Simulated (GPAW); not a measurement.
# InAs (F-43m) in GPAW: notebook

Aim: see how the results for InAs move with the level of theory and the settings. Levels: OLYP+D4, TASK, RPBE+D3, vdW-DF2. Tasks: equation of state, band structure.

Everything below comes from runs of GPAW 26.7.0. Logs are shortened: lines on timing, memory, paths and dates and some standing lists are left out, and cuts for length are marked. The log counts tension as positive stress, the text compression.

**Measured values to compare with.**

From a printed reference work, data compilation, for a bulk crystal of InAs at 4.2 K: band gap 0.418 eV (direct).

The results are compared with them further down.

## 1. The crystal as given

The structure is cubic, space group F-43m (No. 216). Conventional cell: a = 6.036 Å, b = 6.036 Å, c = 6.036 Å, α = 90.00°, β = 90.00°, γ = 90.00°. In (site symmetry -43m) has 4 As at 2.61 Å as nearest neighbours. As (site symmetry -43m) has 4 In at 2.61 Å as nearest neighbours.

## 2. Equation of state, OLYP+D4

run.py reads:

```python
from ase.calculators.mixing import SumCalculator
from ase.eos import EquationOfState
from ase.io import Trajectory, read
from ase.units import GPa
from dftd4.ase import DFTD4
from gpaw import GPAW, PW, setup_paths

setup_paths.insert(0, '.')

atoms = read('InAs.cif')

traj = Trajectory('eos.traj', 'w')
volumes, energies = [], []
for x in [0.94, 0.96, 0.98, 1.0, 1.02, 1.04, 1.06]:
    a = atoms.copy()
    a.set_cell(atoms.cell * x**(1 / 3), scale_atoms=True)
    calc = GPAW(mode=PW(600),
                xc='GGA_X_OPTX+GGA_C_LYP',
                kpts={'size': (6, 6, 6), 'gamma': True},
                occupations={'name': 'fermi-dirac', 'width': 0.05},
                nbands=18,
                convergence={'density': 1e-05, 'energy': 1e-05},
                eigensolver='davidson',
                maxiter=150,
                txt=f'eos-{x:.2f}.txt')
    a.calc = SumCalculator([calc, DFTD4(method='olyp')])
    energies.append(a.get_potential_energy())
    volumes.append(a.get_volume())
    p = -a.get_stress()[:3].mean() / GPa
    calc.write(f'eos-{x:.2f}.gpw')
    traj.write(a)
    print(f'{x:.2f} {volumes[-1]:10.4f} A^3 {energies[-1]:14.6f} eV {p:9.3f} GPa', flush=True)

v0, e0, B = EquationOfState(volumes, energies, eos='birchmurnaghan').fit()
print(f'V0 = {v0:.4f} A^3, E0 = {e0:.6f} eV, B0 = {B / GPa:.2f} GPa')
```

InAs.cif reads:

```cif
data_InAs
_cell_length_a 4.26809653
_cell_length_b 4.26809653
_cell_length_c 4.26809653
_cell_angle_alpha 60.00000000
_cell_angle_beta 60.00000000
_cell_angle_gamma 60.00000000
_space_group_name_H-M_alt 'P1'
_space_group_name_Hall 'P 1'
_space_group_IT_number 1
loop_
_space_group_symop_operation_xyz
'x,y,z'
loop_
_atom_site_label
_atom_site_type_symbol
_atom_site_symmetry_multiplicity
_atom_site_Wyckoff_symbol
_atom_site_fract_x
_atom_site_fract_y
_atom_site_fract_z
_atom_site_occupancy
In1 In 1 a 0.0000000000 0.0000000000 0.0000000000 1
As1 As 1 a 0.7500000000 0.7500000000 0.7500000000 1
```

Potentials or basis: PAW data sets generated in the run's folder for this functional, pw.

Started as:

```bash
$ gpaw-setup -f GGA_X_OPTX+GGA_C_LYP As In
$ OMP_NUM_THREADS=1 python run.py
```

The program printed:

```text
__  _  _
 | _ |_)|_||  |
 |__||  | ||/\| - 26.7.0

Input parameters:
  mode=PW(ecut=600.0),
  convergence={'density': 1e-05, 'energy': 1e-05},
  eigensolver=Davidson(niter=2),
  kpts=MonkhorstPack(size=(6, 6, 6), gamma=True),
  maxiter=150,
  nbands=18,
  occupations=Occupations(name='fermi-dirac', width=0.05),
  xc=XC(name='GGA_X_OPTX+GGA_C_LYP')

Diagonalizing LCAO Hamiltonian
Converting LCAO to pw mode

                         As

       In

Atoms  # Å, Bohr magnetons
|   | symbol |        x |        y |        z |    initial magnetic moments |
|---|--------|----------|----------|----------|-----------------------------|
| 0 |     In | 0.000000 | 0.000000 | 0.000000 | ( 0.0000,  0.0000,  0.0000) |
| 1 |     As | 6.315619 | 3.646324 | 2.578341 | ( 0.0000,  0.0000,  0.0000) |

Unit cell  # Å
| periodic |        x |        y |        z |  lengths |    angles |
|----------|----------|----------|----------|----------|-----------|
|      yes | 4.210412 | 0.000000 | 0.000000 | 4.210412 | 60.000000 |
|      yes | 2.105206 | 3.646324 | 0.000000 | 4.210412 | 60.000000 |
|      yes | 2.105206 | 1.215441 | 3.437787 | 4.210412 | 60.000000 |

Number of symmetries: 24
Symmetry operations  # r_c * U_cc + t_c -> r_c
|    | kind |            matrix            |
|----|------|------------------------------|
|  0 |  E   |  1, 0, 0,  0, 1, 0,  0, 0, 1 |
|  1 |  σ   |  1, 0, 0,  0, 0, 1,  0, 1, 0 |
|  2 |  σ   |  1, 0,-1,  0, 1,-1,  0, 0,-1 |
|  3 |  C3  |  1, 0,-1,  0, 0,-1,  0, 1,-1 |
|  4 |  C3  |  1,-1, 0,  0,-1, 1,  0,-1, 0 |
|  5 |  σ   |  1,-1, 0,  0,-1, 0,  0,-1, 1 |
|  6 |  σ   |  0, 1, 0,  1, 0, 0,  0, 0, 1 |
|  7 |  C3  |  0, 1, 0,  0, 0, 1,  1, 0, 0 |
|  8 |  C2  |  0, 1,-1,  1, 0,-1,  0, 0,-1 |
|  9 |  S4  |  0, 1,-1,  0, 0,-1,  1, 0,-1 |
| 10 |  C3  |  0, 0, 1,  1, 0, 0,  0, 1, 0 |
| 11 |  σ   |  0, 0, 1,  0, 1, 0,  1, 0, 0 |
| 12 |  S4  |  0, 0,-1,  1, 0,-1,  0, 1,-1 |
| 13 |  C3  |  0, 0,-1,  0, 1,-1,  1, 0,-1 |
| 14 |  S4  |  0,-1, 1,  1,-1, 0,  0,-1, 0 |
| 15 |  C2  |  0,-1, 1,  0,-1, 0,  1,-1, 0 |
| 16 |  C3  |  0,-1, 0,  1,-1, 0,  0,-1, 1 |
| 17 |  S4  |  0,-1, 0,  0,-1, 1,  1,-1, 0 |
| 18 |  S4  | -1, 1, 0, -1, 0, 1, -1, 0, 0 |
| 19 |  C3  | -1, 1, 0, -1, 0, 0, -1, 0, 1 |
| 20 |  C3  | -1, 0, 1, -1, 1, 0, -1, 0, 0 |
| 21 |  S4  | -1, 0, 1, -1, 0, 0, -1, 1, 0 |
| 22 |  σ   | -1, 0, 0, -1, 1, 0, -1, 0, 1 |
| 23 |  C2  | -1, 0, 0, -1, 0, 1, -1, 1, 0 |

BZ-sampling:
  Number of BZ points: 216
  Number of IBZ points: 16

  Monkhorst-Pack size: [6, 6, 6]
  Monkhorst-Pack shift: [0.08333333333333333, 0.08333333333333333, 0.08333333333333333]

K-points  # in reciprocal-cell coordinates
|     |                                coordinates |     weight |
|-----|--------------------------------------------|------------|
|   0 | (  0.00000000,   0.00000000,   0.00000000) | 0.00462963 |
|   1 | (  0.16666667,   0.16666667,   0.00000000) | 0.02777778 |
|   2 | (  0.16666667,   0.16666667,   0.16666667) | 0.03703704 |
|   3 | (  0.33333333,   0.16666667,   0.16666667) | 0.05555556 |
|   4 | (  0.33333333,   0.33333333,  -0.33333333) | 0.05555556 |
|   5 | (  0.33333333,   0.33333333,   0.00000000) | 0.02777778 |
|   6 | (  0.33333333,   0.33333333,   0.16666667) | 0.11111111 |
|   7 | (  0.33333333,   0.33333333,   0.33333333) | 0.03703704 |
|   8 | (  0.50000000,   0.33333333,  -0.33333333) | 0.11111111 |
|   9 | (  0.50000000,   0.33333333,  -0.16666667) | 0.05555556 |
| ... |                                            |            |
|  15 | (  0.50000000,   0.50000000,   0.50000000) | 0.01851852 |

Plane wave coefficients: 1807
Cutoff: 600.0 eV

Spin-components: 1 (collinear spins)
Bands:           18
Projectors:      11
Spin-degeneracy: 2
Datatype:        complex128

Parallelization:
  kpt:    1
  domain: 1
  band:   1

Density:
  Valence electrons: 18.0
  Components: 1
  Grid points: [24 24 24]
  Charge: 0.0  # |e|

Potential:
  Grid points: [24 24 24]

species:
  In:
    name:    Indium
    Z:       49.0
    valence: 13
    core:    36
    charge:  0.0  # [|e|]
    compensation charges:
      type: gauss
      rc: 0.36  # [Å]
      lmax: 2
    cutoffs:
      filter: 2.09  # [Å]
      core: 2.48  # [Å]
    projectors
    | kind |    occ | energy [eV] | rcut [Å] |
    |------|--------|-------------|----------|
    |   5s |  2.000 |      -7.944 |    1.185 |
    |   5p |  1.000 |      -2.266 |    1.244 |
    |   4d | 10.000 |     -18.876 |    1.148 |
    |    s |        |      19.268 |    1.185 |
    |    p |        |      24.946 |    1.244 |
    |    d |        |       8.335 |    1.148 |

    Using partial waves for In as LCAO basis

  As:
    name:    Arsenic
    Z:       33.0
    valence: 5
    core:    28
    charge:  0.0  # [|e|]
    compensation charges:
      type: gauss
      rc: 0.33  # [Å]
      lmax: 2
    cutoffs:
      filter: 1.87  # [Å]
      core: 2.96  # [Å]
    projectors
    | kind |    occ | energy [eV] | rcut [Å] |
    |------|--------|-------------|----------|
    |   4s |  2.000 |     -14.308 |    1.058 |
    |   4p |  3.000 |      -5.028 |    1.058 |
    |    s |        |      12.904 |    1.058 |
    |    p |        |      22.184 |    1.058 |
    |    d |        |       0.000 |    1.058 |

    Using partial waves for As as LCAO basis

Reference energy: -221567.916086  # eV

eigensolver:
  Davidson
  Converge bands: occupied
  niter=2

density mixing:
  MSR1-Mixer
  Pratt-step length: 0.05
  Maximum mixing coefficient: 0.75
  Old densities: 10
  SVD Regularization: 0.005
  Good broyden scale: 1.0
  Trust region scale: 1.0
  Backstep threshold: 4.0
  History deletion threshold: 6.0
  Fourier metric: weight=20.0, sigma=0.015

occupation numbers:
  Fermi-Dirac:
    width: 0.0500  # eV

poisson solver:
  ecut: 4800.0  # eV

xc functional:
  name: GGA_X_OPTX+GGA_C_LYP with 2 nearest neighbor stencil

convergence criteria:
- Maximum integral of absolute [dens]ity change: 1e-05 electrons / valence electron
- Maximum [total energy] change in last 3 cyles: 1e-05 eV / valence electron
- Maximum integral of absolute [eigenst]ate change: 4e-08 eV^2 / valence electron
maximum number of iterations: 150

SCF iterations
|iter     | |      energy | eigst |  dens |
|---------|-|-------------|-------|-------|
|iter:   1| |   -6.684268 | -0.32 |       |
|iter:   2| |   -6.642368 | -2.04 | -1.14 |
|iter:   3| |   -6.504714 | -1.81 | -1.18 |
|iter:   4| |   -6.514519 | -3.04 | -1.76 |
|iter:   5| |   -6.517416 | -3.67 | -2.22 |
|iter:   6| |   -6.517814 | -4.49 | -2.90 |
|iter:   7| |   -6.517893 | -5.14 | -3.36 |
|iter:   8| |   -6.517897c| -6.09 | -4.03 |
|iter:   9| |   -6.517899c| -6.69 | -4.51 |
|iter:  10| |   -6.517899c| -7.57c| -5.11c|

Converged in 10 steps
Energy contributions relative to reference atoms: (reference = -221567.916086)

Energy contributions:
  Kinetic:          32.841267
  Coulomb:         -29.226371
  Zero:              0.148668
  External:          0.000000
  Xc:              -10.281365
  Entropy:          -0.000194
  Spinorbit:         0.000000
  ----------------------------
  Free energy:      -6.517996
  Extrapolated:     -6.517899

dipole moment: (-23.562508, -13.603820, -9.619353)  # |e|*Ang

Fermi level: 5.745
Eigenvalues  # (at kpt = [0.000, 0.000, 0.000])
| band index |      eig [eV] | occ [0-2] |
|------------|---------------|-----------|
|          0 |        -9.174 |     2.000 |
|          1 |        -9.174 |     2.000 |
|          2 |        -9.174 |     2.000 |
|          3 |        -9.038 |     2.000 |
|          4 |        -9.038 |     2.000 |
|          5 |        -6.516 |     2.000 |
[... 10 lines left out ...]
|         16 |        16.555 |     0.000 |
|         17 |        16.556 |     0.000 |

Gap: 0.363 eV
Transition (v -> c):
  (s=0, k=0, n=8, [0.00, 0.00, 0.00]) -> (s=0, k=0, n=9, [0.00, 0.00, 0.00])
No difference between direct/indirect transitions

Stress tensor  # eV/Ang^3
|         x |         y |         z |
|-----------|-----------|-----------|
| -0.050667 |  0.000000 |  0.000000 |
|  0.000000 | -0.050667 |  0.000000 |
|  0.000000 |  0.000000 | -0.050667 |

# Writing to eos-0.96.gpw (mode='')
```

Run time: 44 s. Hardware: 1 thread of Intel Xeon Platinum 8488C (Sapphire Rapids), shared host; peak memory 0.24 GiB.

What came out:

```
Equilibrium volume                      : 27.68 Å³/atom
Bulk modulus                            : 55 GPa
Pressure derivative of the bulk modulus : 5.4
```

Energy against volume, from the lowest point:
```csv
volume (Å³/atom),energy (meV/atom)
25.840,23.92
26.389,11.11
26.939,3.31
27.489,0.00
28.039,0.53
28.588,4.49
29.138,11.54
```

## 3. Equation of state, TASK

run.py reads:

```python
from ase.eos import EquationOfState
from ase.io import Trajectory, read
from ase.units import GPa
from gpaw import GPAW, PW

atoms = read('InAs.xyz')

traj = Trajectory('eos.traj', 'w')
volumes, energies = [], []
for x in [0.94, 0.96, 0.98, 1.0, 1.02, 1.04, 1.06]:
    a = atoms.copy()
    a.set_cell(atoms.cell * x**(1 / 3), scale_atoms=True)
    calc = GPAW(mode=PW(600),
                xc='MGGA_X_TASK+LDA_C_PW',
                kpts={'size': (6, 6, 6), 'gamma': True},
                occupations={'name': 'fermi-dirac', 'width': 0.05},
                nbands=18,
                convergence={'density': 1e-05, 'energy': 1e-05},
                maxiter=150,
                txt=f'eos-{x:.2f}.txt')
    a.calc = calc
    energies.append(a.get_potential_energy(force_consistent=True))
    volumes.append(a.get_volume())
    p = -a.get_stress()[:3].mean() / GPa
    calc.write(f'eos-{x:.2f}.gpw')
    traj.write(a)
    print(f'{x:.2f} {volumes[-1]:10.4f} A^3 {energies[-1]:14.6f} eV {p:9.3f} GPa', flush=True)

v0, e0, B = EquationOfState(volumes, energies, eos='birchmurnaghan').fit()
print(f'V0 = {v0:.4f} A^3, E0 = {e0:.6f} eV, B0 = {B / GPa:.2f} GPa')
```

InAs.xyz reads:

```xyz
2
Lattice="0.0000000000 3.0180000000 3.0180000000 3.0180000000 0.0000000000 3.0180000000 3.0180000000 3.0180000000 0.0000000000" Properties=species:S:1:pos:R:3 pbc="T T T"
In     0.0000000000      0.0000000000      0.0000000000
As     4.5270000000      4.5270000000      4.5270000000
```

Potentials or basis: GPAW PAW data sets (gpaw-data 1.2.1), pw.

Started as:

```bash
$ OMP_NUM_THREADS=1 python run.py
```

It took 3.2 min on 1 thread of Intel Xeon Platinum 8488C (Sapphire Rapids), shared host; peak memory 0.86 GiB.

It converged, with:

```
Equilibrium volume : 30.18 Å³/atom (rough: see the caveat)
Bulk modulus       : 49 GPa (rough)
```

Energy against volume, from the lowest point:
```
volume (Å³/atom)  energy (meV/atom)
          25.840             122.14
          26.389              88.04
          26.939              60.20
          27.489              38.00
          28.039              20.89
          28.588               8.38
          29.138               0.00
```

Caveat: the minimum lies near or beyond the end of the volumes run; the PAW data sets were made with another functional, which shifts forces and pressure a little.

## 4. Equation of state, RPBE+D3

Changes to run.py since step 3:

```diff
@@ -1,7 +1,16 @@
+from ase import Atoms
+from ase.calculators.mixing import SumCalculator
 from ase.eos import EquationOfState
-from ase.io import Trajectory, read
+from ase.io import Trajectory
 from ase.units import GPa
+from dftd3.ase import DFTD3
 from gpaw import GPAW, PW
 
-atoms = read('InAs.xyz')
+atoms = Atoms(['In', 'As'],
+              cell=[[0.0, 3.018, 3.018],
+                    [3.018, 0.0, 3.018],
+                    [3.018, 3.018, 0.0]],
+              scaled_positions=[[0.0, 0.0, 0.0],
+                                [0.75, 0.75, 0.75]],
+              pbc=True)
 
@@ -13,3 +22,3 @@
     calc = GPAW(mode=PW(600),
-                xc='MGGA_X_TASK+LDA_C_PW',
+                xc='RPBE',
                 kpts={'size': (6, 6, 6), 'gamma': True},
@@ -20,4 +29,4 @@
                 txt=f'eos-{x:.2f}.txt')
-    a.calc = calc
-    energies.append(a.get_potential_energy(force_consistent=True))
+    a.calc = SumCalculator([calc, DFTD3(method='rpbe', damping='d3zero')])
+    energies.append(a.get_potential_energy())
     volumes.append(a.get_volume())
```

Potentials or basis: the program's PAW data sets (release 1.2.1) made for this functional, pw.

Started as:

```bash
$ OMP_NUM_THREADS=1 python run.py
```

Wall time 47 s (1 thread of Intel Xeon Platinum 8488C (Sapphire Rapids), shared host); peak memory 0.23 GiB.

Results (log left out):

```
Equilibrium volume : 29.21 Å³/atom (rough: see the caveat)
Bulk modulus       : 50 GPa (rough)
```

Energy against volume, from the lowest point:
```tsv
volume (Å³/atom)	energy (meV/atom)
25.840	75.87
26.389	51.14
26.939	31.95
27.489	17.70
28.039	7.88
28.588	2.12
29.138	0.00
```

Caveat: the minimum lies near or beyond the end of the volumes run.

(Continued in part 2 of 2.)
